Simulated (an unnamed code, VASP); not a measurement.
# B27P27H (start site: H_i (antibonding, by P)) in two plane-wave programs

One calculation is typed for both programs; each brings its own data sets. How far apart do they land? The cell is taken from a series of runs on this material, whose earlier steps may have relaxed, scaled, displaced or heated it; both programs get it as it stands.

Program: the unnamed code. Level of theory: plane waves, with VASP 6.6.1 beside it; r2SCAN. Results are calculated unless marked as measured.

### Step 1. Starting point

The cell holds 55 atoms: 27 B, 27 P and 1 H. Its edges and angles: a = 9.623 Å, b = 9.623 Å, c = 9.623 Å, α = 60.0°, β = 60.0°, γ = 60.0°. It derives from BP (BP (F-43m)). Nearest the centre at fractional (0.189, 0.523, 0.523): H55 at 0.52 Å, P32 at 1.40 Å, B15 at 2.04 Å, B9 at 2.04 Å, B17 at 2.04 Å, P29 at 2.15 Å, P50 at 2.15 Å, P31 at 2.15 Å. The cell carries charge −1.

Coordinates:

```xyz
55
Lattice="0.0000 6.8048 6.8048 6.8048 0.0000 6.8048 6.8048 6.8048 0.0000" Properties=species:S:1:pos:R:3 pbc="T T T"
B     0.0100    0.0091    0.0123
B     2.2753    2.2767    0.0083
B     4.5430    4.5422    0.0122
B     2.2754    0.0051    2.2798
B     4.5472    2.2769    2.2801
B     6.8146   11.3491    9.0590
B     4.5430    0.0090    4.5454
B     6.8145    9.0558   11.3522
B     9.1067   11.3480   11.3510
B     0.0100    2.2725    2.2758
B     2.2792    4.5422    2.2759
B     4.5541    6.8034    2.2870
B     2.2792    2.2727    4.5454
B     4.5213    4.5443    4.5475
B     6.8133    6.8364    4.5463
B     4.5539    2.2837    6.8067
B     6.8132    4.5432    6.8396
B     9.0720    6.8018    6.8049
B     0.0087    4.5432    4.5464
B     2.2794    6.8139    4.5477
B     4.5428    9.0773    4.5478
B     2.2794    4.5445    6.8171
B     4.5469    6.8099    6.8131
B     6.8125    9.0775    6.8170
B     4.5428    4.5445    9.0805
B     6.8125    6.8138    9.0807
B     9.0737    9.0885    9.0917
P     3.4069    3.4114    3.4148
P     5.7042    5.6529    3.4371
P     7.9445    7.9497    3.4141
P     5.7041    3.4339    5.6561
P     7.9212    5.6510    5.6542
P    10.2154    7.9451    5.6876
P     7.9445    3.4109    7.9530
P    10.2154    5.6843    7.9483
P    12.4763    7.9450    7.9483
P     3.4066    5.6748    5.6781
P     5.6812    7.9497    5.6775
P     7.9493   10.2121    5.6822
P     5.6812    5.6742    7.9531
P     7.9547    7.9451    7.9483
P    10.2154   10.2060    7.9483
P     7.9493    5.6790   10.2154
P    10.2154    7.9450   10.2093
P    12.4821   10.2117   10.2150
P     3.4108    7.9453    7.9486
P     5.6818   10.2162    7.9447
P     7.9452   12.4796    7.9444
P     5.6818    7.9413   10.2195
P     7.9232   10.2387   10.2418
P    10.2202   12.4790   10.2189
P     7.9451    7.9411   12.4828
P    10.2201   10.2157   12.4822
P    12.4825   12.4838   12.4871
H     6.8122    4.5411    4.5451
```

### Step 2. The unnamed code: single point, r2SCAN

The unnamed code runs on its default PAW (the set named soft_2) files.

A single point takes one fixed geometry, so differences don't come from the geometry; what else differs is listed under the comparison.

input.yaml

```yaml
crystal:
  checkpoint: "../qm1.relax.run"
  host: checkpoint
total_charge: -1
basis:
  ecutwfc: 500
  xc_grid: 2
hamiltonian:
  xc: r2scan
kpoints:
  mp_grid: { grid: [2, 2, 2], shift: [0.5, 0.5, 0.5] }
scf:
  occupations: { method: fixed }
  max_iter: 60
output:
  forces: true
  eigenvalues: true
  charged_corrections:
    epsilon: 9.31
    static_epsilon: 9.42
    defect_position: [0.189277, 0.522611, 0.522611]
  eigenstates: { localisation: true }
  populations: true
  band_densities: [{ bands: [v1, v1] }, { bands: [c1, c1] }]
  write_density: true
  write_potential: true
  volumetric_format: npy
checkpoint:
  read: "../qm1.relax.run"
  write: "../qm1.point.run"
  compress: false
  write_wavefunctions: false
  write_every: 100000
```

Command:

```
$ dft run input.yaml --threads 4 --pin off --max-ram 7536MiB --backend cpu --events-out ev --progress --plain --runs-dir out
```

Numbers of over 12 decimals in the logs are rounded to 6 here.

What it wrote:

```text
crystal.checkpoint: the structure is that of <dir>, a `relax` run, at its step 6: its result, under r2scan at a charge of -1 e; 55 atoms read, 0 with a starting moment; crystal.structure_sha256 for this input is
Engine: dft, aarch64-unknown-linux-gnu
Pseudopotentials: kind: paw
Pseudopotential: B, paw, valence charge 3, recommended cutoff 500 eV (meta_gga), B.paw
Pseudopotential: P, paw, valence charge 5, recommended cutoff 500 eV (meta_gga), P.paw
Pseudopotential: H, paw, valence charge 1, recommended cutoff 500 eV (meta_gga), H.paw
Functional definition: r2SCAN
  parameter k0 = 0.174
  parameter k1 = 0.065
  parameter a1 = 4.9479
  exchange = r2scan_x(k0 = k0, k1 = k1, a1 = a1)
  correlation = r2scan_c
Crystal: 55 atoms, lattice volume = 630.197 Å³
Basis set: ecut = 500 eV, 16049 PW (Γ), exchange–correlation on 144×144×144 points (8 copies of the dense FFT grid, shifted against one another)
Bands: 164, of which v1, the nominal top of the filled ones, is band 109 counted from 1 (108 counted from 0)
Symmetry: 1 space group operations
Space group: P1 (ITA 1), of the structure as read, at distance tolerance 8.6e-5 Å
k-points: 4 of 8 (time reversal used)
Non-local potential: B, projectors of the file, l = 0: 2, l = 1: 2, l = 2: 1
Non-local potential: P, projectors of the file, l = 0: 2, l = 1: 2, l = 2: 2
Non-local potential: H, projectors of the file, l = 0: 2, l = 1: 1
PAW form: soft (Blöchl's): semilocal exchange-correlation on the pseudo side does not see the compensation charge
PAW frozen core: B, regenerated for the run's functional (the file was generated under x = pbe(κ = 0.804, μ = 0.219515), c = pbe(β = 0.066725))
PAW frozen core: P, regenerated for the run's functional (the file was generated under x = pbe(κ = 0.804, μ = 0.219515), c = pbe(β = 0.066725))
PAW one-centre angular grid: B, 302 points (default); XC on 160 Gauss nodes
PAW one-centre angular grid: P, 302 points (default); XC on 160 Gauss nodes
PAW one-centre angular grid: H, 302 points (default); XC on 160 Gauss nodes
Initial density: read from a saved state, or passed on in memory by an earlier SCF of this step, an earlier step, the calling program or the single point that the run made first
Initial wavefunctions: those read from a saved state, or passed on in memory by an earlier step or the calling program
Functional: x = r2scan, c = r2scan; τ floored in thin density (d = 2e-4 eV/Å³)
SCF iter   1: F=—  HF=-24753.804525 eV  |F-HF|=—  |Δ(HF+E_count)|=         —  Δρ=6.45e-7  dr2=1.81e-9  dr2_τ=4.81e-11  ethr=2.64e-12  ⟨swp⟩=3.0  Hψ=1541  notcnv=0
preconditioner: auto → Resta (q_TF=auto, 2.286 Å⁻¹)  ε∞=4.7  [insulator: Δε(μ)=1.347 eV  Ē_g=11.423 eV  n_scr=136 (ndim 8)  ℏωp=21.8 eV  f_vac=0.000  ε∞_Penn≈4.7]
SCF iter   2: F=-24753.804525 eV  HF=-24753.804525 eV  |F-HF|=7.42e-10  |Δ(HF+E_count)|=   1.19e-9  Δρ=4.03e-7  dr2=6.78e-10  dr2_τ=1.66e-11  ethr=1.00e-12  ⟨swp⟩=7.2  Hψ=2740  notcnv=0
SCF 1 converged in 2 iterations: F = -24753.804525 eV  dr2 = 6.78e-10
  greatest PAW one-centre occupation: 0.774 electrons in one spin orbital (limit 2), on the P atom at site 35 (counted from 0), in its partial waves of l = 0
SCF converged after 2 iterations
Free energy (F): -24753.804525 eV
Harris-Foulkes:  -24753.804525 eV  (|F-HF|=7.42e-10)
Internal energy: -24753.804525 eV  (E = F + TS)
E sigma→0 (E₀):  -24753.804525 eV
Fermi energy:    9.712415 eV
--- Per-component energies (eV) ---
  E_band       = 533.156821
  E_kinetic    = 3316.803943
  E_local      = -1804.286584  (includes V_loc(G=0)·N_el)
  E_nonlocal   = 1196.912591
  E_hartree    = 463.773137
  E_xc         = -2481.356180
  E_vxc        = -2950.954377  (∫ρ·V_xc dr)
  E_paw        = -17708.586055  (= ΣΔE_a)
  E_vpaw       = -287.932664  (= ΣTr[D̂ρ^β])
  E_aug_tail   = -0.000475  (compensation charges beyond the density's cutoff)
  E_vtau       = 135.068118  (kinetic-family band-sum trace: ∫τ·v_τ [+ j·A + Jᵃ·Aᵃ] dr)
  E_ewald      = -7734.114229
  E_core_change = -2.950674  (= ΣΔE_core)
  E_smearing   = -0.000000  (= −TS)
  E_closure    = 0.000000  (closes the sum)
  E_deformation_potential = -16.307025  (in the stress; not in F)
  Σ components = -24753.804525   (vs F -24753.804525, Δ=0.00e0)
--- Forces (eV/Å), atoms counted from 1 ---
  atom   1  B      0.00402223     0.00364082     0.00523841
  atom   2  P     -0.00447576    -0.00408703    -0.00655105
  atom   3  B      0.00411252     0.00174496     0.00469497
  atom   4  P     -0.00042364     0.00189029    -0.00041936
  atom   5  B      0.00298349     0.00252891     0.00399515
  atom   6  P     -0.00542618    -0.00349530    -0.00592619
  atom   7  B      0.00412505     0.00305012     0.00355287
  atom   8  P      0.00088190     0.00060559     0.00114942
  atom   9  B      0.00444974     0.00322073     0.00501771
  atom  10  P     -0.00205153    -0.00262964    -0.00213099
[...]
atom  49  B      0.00435229     0.00166417     0.00461923
  atom  50  P     -0.00613079    -0.00347567    -0.00683738
  atom  51  B      0.00387475     0.00173535     0.00401134
  atom  52  P     -0.00506312    -0.00331767    -0.00628263
  atom  53  B      0.00662036     0.00319892     0.00658894
  atom  54  P     -0.00426262    -0.00277385    -0.00465150
  atom  55  H     -0.01063210    -0.00742339    -0.01115019
  max |Σ_I F_I| component: 3.56e-3 eV/Å
--- Charged-cell corrections in eV (Makov–Payne, q = -1.000 e, ε = 9.310 of the electrons, 9.420 with the ions) ---
  F (periodic)     = -24753.804525  (uncorrected; the corrections below are reported, never added to it)
  E_corr1          = +0.260527  (monopole, q²α_M/2εL)
  F Makov-Payne    = n/a  (the rows are of the electrons' constant alone; dft place-levels tells what screens the charge)
  no potential alignment in this run, which stands beside a crystal: run the host's input off dft write-host-input, and read the two finished runs by dft place-levels (neither reads a slab, a wire or a sheet, whose cell leaves a vacuum)
--- Band table (eV) ---
  k-point 0: bands = [... 105 lower, 8.2555, 9.0362, 9.0372, 9.2391, 11.0595, 11.0595, 11.1879, 11.4056, ... 51 higher]
  k-point 1: bands = [... 105 lower, 8.0349, 8.5130, 8.6997, 9.7124, 11.1283, 11.8574, 11.9599, 11.9683, ... 51 higher]
  k-point 2: bands = [... 105 lower, 8.0344, 8.5128, 8.6990, 9.7120, 11.1282, 11.8576, 11.9597, 11.9681, ... 51 higher]
  k-point 3: bands = [... 105 lower, 8.0348, 8.5129, 8.6995, 9.7123, 11.1283, 11.8574, 11.9598, 11.9682, ... 51 higher]
--- Löwdin populations: 55 sites ---
  site symbol       q [e]
     0      B      3.7004
     1      P      4.2516
     2      B      3.7000
     3      P      4.2300
     4      B      3.6993
     5      P      4.2508
     6      B      3.7000
     7      P      4.2300
     8      B      3.6995
     9      P      4.2272
    10      B      3.7034
    11      P      4.2621
    12      B      3.6993
    13      P      4.2509
    14      B      3.7033
    15      P      4.2622
    16      B      3.7051
    17      P      4.2610
    18      B      3.6997
    19      P      4.2506
    20      B      3.6993
    21      P      4.2508
    22      B      3.7290
    23      P      4.2607
[...]
47      P      4.2508
    48      B      3.6997
    49      P      4.2507
    50      B      3.6993
    51      P      4.2509
    52      B      3.7291
    53      P      4.2607
    54      H      1.2212
  spilling = 0.008896 (of n_electrons = 218.000000)
--- Band densities, each state counted as filled ---
  window                                       electrons  max residual (eV)  cut levels
  bands: [v1, v1]                               2.000000             3.3e-9           0
  bands: [c1, c1]                               2.000000             8.5e-6           1
```

Wall time 28 s (4 threads of Arm Neoverse V1, shared host); peak memory 2.6 GiB.

### Step 3. VASP: single point, r2SCAN

The same cell, functional and mesh now go to VASP, with its own data sets.

Lines of VASP's logs that name or quote its potential files are left out.

INCAR

```
SYSTEM = B27P27H
PREC = Accurate
ENCUT = 460
EDIFF = 1E-06
NELM = 120
ISMEAR = 0
SIGMA = 0.01
LREAL = Auto
ALGO = Normal
METAGGA = R2SCAN
LASPH = .TRUE.
NELECT = 218
NBANDS = 152
LORBIT = 11
LWAVE = .FALSE.
LCHARG = .FALSE.
ISIF = 2
ISYM = 0
GGA_COMPAT = .FALSE.
EFERMI = MIDGAP
LMIXTAU = .TRUE.
KPAR = 4
```

POSCAR

```
B27P27H
1.0
    0.0000000000      6.8048027042      6.8048027042
    6.8048027042      0.0000000000      6.8048027042
    6.8048027042      6.8048027042      0.0000000000
B P H
27 27 1
Direct
    0.0008456370      0.0009676206      0.0004955222
    0.0007050890      0.0005089355      0.3338615064
    0.0008318890      0.0009560664      0.6666619802
    0.0006995123      0.3343340231      0.0000463890
    0.0007195129      0.3343517497      0.3338759302
    0.9988207170      0.3324480340      0.6689880125
    0.0008356769      0.6671345156      0.0004821855
    0.9988231420      0.6694387560      0.3319795594
    0.9987298068      0.6693520894      0.6689177733
    0.3334589841      0.0009740216      0.0005005375
    0.3335055629      0.0009560664      0.3339883064
    0.3333174756      0.0027679356      0.6664738929
    0.3335079598      0.3344616788      0.0004821400
    0.3358315951      0.3324480340      0.3319771344
    0.3357443998      0.3323549838      0.6689008172
    0.3333283892      0.6669438122      0.0022786087
    0.3357613560      0.6693520894      0.3318862242
    0.3332007245      0.6668159493      0.6663571419
    0.6672479127      0.0008726937      0.0004043301
    0.6673391049      0.0009676206      0.3340020544
    0.6673441202      0.0009740216      0.6666154015
    0.6673373549      0.3344753882      0.0004937723
    0.6668899717      0.3343340231      0.3338559297
    0.6673257227      0.3344616788      0.6666643771
    0.6673425573      0.6670881287      0.0004989747
    0.6673257682      0.6671345156      0.3339920942
    0.6691221914      0.6669438122      0.6664848066
    0.2512390153      0.2505772198      0.2500893849
    0.2487796237      0.2563254449      0.5819360411
    0.2512449258      0.2504795710      0.9170107480
    0.2487870461      0.5824088930      0.2558383706
    0.2486445428      0.5822650538      0.5818009601
    0.2510908342      0.5847309923      0.9164751638
    0.2512514272      0.9174867648      0.2499938127
    0.2510882762      0.9169611112      0.5842446936
    0.2510757937      0.9169719240      0.9164876702
    0.5838694588      0.2505542822      0.2500661561
    0.5838543306      0.2504795710      0.5844013432
    0.5837838900      0.2512508048      0.9169403073
    0.5838596894      0.5848907594      0.2499879055
    0.5833187464      0.5847309923      0.5842472515
    0.5833298156      0.5847179049      0.9164862329
    0.5837831716      0.9174248677      0.2507681110
    0.5833312528      0.9169719240      0.5842322111
    0.5837528366      0.9173943981      0.9169092540
    0.9172225572      0.2508595857      0.2503789745
    0.9169329676      0.2505772198      0.5843954326
    0.9169097388      0.2505542822      0.9170258761
    0.9169308936      0.5848828251      0.2500873109
    0.9226819533      0.5824088930      0.5819434635
    0.9168314882      0.5848907594      0.9170161068
    0.9169132545      0.9175011724      0.2500696719
    0.9168373954      0.9174867648      0.5844078446
    0.9176116937      0.9174248677      0.9169395890
    0.1670869033      0.5008377831      0.5002433206
```

KPOINTS

```
Points of the shifted mesh
8
Reciprocal
 0.2500000000  0.2500000000  0.2500000000 1
 0.2500000000  0.2500000000  0.7500000000 1
 0.2500000000  0.7500000000  0.2500000000 1
 0.2500000000  0.7500000000  0.7500000000 1
 0.7500000000  0.2500000000  0.2500000000 1
 0.7500000000  0.2500000000  0.7500000000 1
 0.7500000000  0.7500000000  0.2500000000 1
 0.7500000000  0.7500000000  0.7500000000 1
```

PAW data sets: B, P and H (PBE family, release 64).

Command:

```
$ mpirun -np 8 vasp_std
```

What it wrote:

```text
[banner, memory and clock lines left out]
running    8 mpi-ranks, on    1 nodes
[...]
|                                                                             |
|           W    W    AA    RRRRR   N    N  II  N    N   GGGG   !!!           |
|           W    W   A  A   R    R  NN   N  II  NN   N  G    G  !!!           |
|           W    W  A    A  R    R  N N  N  II  N N  N  G       !!!           |
|           W WW W  AAAAAA  RRRRR   N  N N  II  N  N N  G  GGG   !            |
|           WW  WW  A    A  R   R   N   NN  II  N   NN  G    G                |
|           W    W  A    A  R    R  N    N  II  N    N   GGGG   !!!           |
|                                                                             |
|     For optimal performance we recommend to set                             |
|       NCORE = 2 up to number-of-cores-per-socket                            |
|     NCORE specifies how many cores store one orbital (NPAR=cpu/NCORE).      |
|     This setting can greatly improve the performance of VASP for DFT.       |
[...]
DAV:   5    -0.511530144119E+03   -0.30555E-01   -0.30484E-01  3024   0.112E+00BRMIX: very serious problems
 the old and the new charge density differ
 old charge density:   217.00000 new  218.00000
BRMIX: very serious problems
 the old and the new charge density differ
 old charge density:   217.00000 new  218.00000
BRMIX: very serious problems
 the old and the new charge density differ
 old charge density:   217.00000 new  218.00000
BRMIX: very serious problems
 the old and the new charge density differ
 old charge density:   217.00000 new  218.00000
    0.416E+01
DAV:   6    -0.480732473302E+03    0.30798E+02   -0.27648E+01  2744   0.111E+01    0.253E+01
DAV:   7    -0.452562309346E+03    0.28170E+02   -0.61227E+00  3072   0.596E+00    0.518E+00
DAV:   8    -0.456800010560E+03   -0.42377E+01   -0.10292E+01  2584   0.765E+00    0.236E+00
DAV:   9    -0.459900873241E+03   -0.31009E+01   -0.14344E+00  2712   0.347E+00    0.154E+00
[...]
DAV:  17    -0.459980646759E+03    0.83320E-04   -0.17922E-05  2712   0.140E-02    0.380E-02
DAV:  18    -0.459980657918E+03   -0.11159E-04   -0.26483E-05  2664   0.176E-02    0.137E-02
DAV:  19    -0.459980658186E+03   -0.26786E-06   -0.64711E-07  1600   0.214E-03
   1 F= -.45998066E+03 E0= -.45998066E+03  d E =0.000000E+00
```

Parts of OUTCAR (step 3):

```text
  Total       10.8956300     10.8947764     10.8907749     -1.3007235     -1.2935771     -1.3214508
  in kB       27.7004178     27.6982476     27.6880745     -3.3068841     -3.2887155     -3.3595799
  external PRESSURE =      27.6955799 kB  Pullay stress =       0.0000000 kB

 POSITION                                       TOTAL-FORCE (eV/Angst)
 -----------------------------------------------------------------------------------
      0.00996      0.00913      0.01234         0.004570      0.003982      0.005307
      2.27532      2.27666      0.00826         0.004491      0.001797      0.004788
      4.54301      4.54216      0.01217         0.002757      0.001817      0.004267
      2.27539      0.00508      2.27984         0.004981      0.003317      0.003136
      4.54716      2.27686      2.28009         0.004589      0.004012      0.005334
      6.81457     11.34911      9.05902         0.009848      0.008279      0.010382
      4.54300      0.00897      4.54541         0.002944      0.002278      0.003624
      6.81445      9.05585     11.35219         0.011941      0.008035      0.011870
      9.10666     11.34801     11.35097         0.001465     -0.000373      0.004806
      0.01003      2.27253      2.27575         0.003977      0.002440      0.003569
      2.27923      4.54216      2.27595         0.004308      0.001498      0.003257
      4.55406      6.80338      2.28699         0.002222      0.007853      0.002495
      2.27923      2.27274      4.54540         0.004373      0.001523      0.003170
      4.52128      4.54431      4.54751         0.011229      0.008676      0.010246
[...]
-----------------------------------------------------------------------------------
    total drift:                               -0.006073      0.002158     -0.000805

  FREE ENERGIE OF THE ION-ELECTRON SYSTEM (eV)
  ---------------------------------------------------
  free  energy   TOTEN  =      -459.9806581857 eV

  energy  without entropy=     -459.9806581857  energy(sigma->0) =     -459.98065819

[... 2 further parts left out ...]
```

The run ends at a pressure of 2.77 GPa, with forces up to 0.019 eV/Å.

### Step 4. Comparison

Known differences besides the potentials themselves: VASP keeps PBE cores, the unnamed code makes them for the functional; fixed occupations in the unnamed code, narrow Gaussian smearing in VASP; the cutoff is 500 eV in the unnamed code and 460 eV in VASP (PREC = Accurate, projectors in real space). Total energies have different zeros and are not compared.

The two programs side by side:

| quantity | unnamed code | VASP | difference |
| --- | --- | --- | --- |
| gap on the k mesh (eV) | 1.347 | 1.356 | -0.009 |

The largest component of a force difference here is 8 meV/Å. A gap on the mesh is an upper bound, since the band edges may lie between its points. The cell carries a charge of -1 e against a uniform background, so its pressure also hangs on how the neutralising background is counted, and in a defect's cell a gap may be the spacing between its levels.

### Step 5. Outcome

```
difference in gap on the k mesh (single point, r2SCAN) : -0.0090 eV
```

What this shows: The difference in gap on the k mesh is -0.0090 eV (single point, r2SCAN), within the 0.08 eV picked in this series as the mark of a large difference. Such differences can come from data sets, numerical settings and the points named under the comparisons, not from the functional's error against experiment.

[Lines on the potential files, build, host, timing and source positions are cut from VASP's logs without a mark.]

[Logs are printed without paths, hosts, clocks, repeated set-up lines and the standing remarks that a program may print on its own settings, such as how far it seeks lower states.]

[Hosts, paths, dates, database ids (printed as entryN), source tags and the programs' standing remarks are cut or masked in the printed files.]

[VASP runs that did not converge can be left out without a line of their own.]
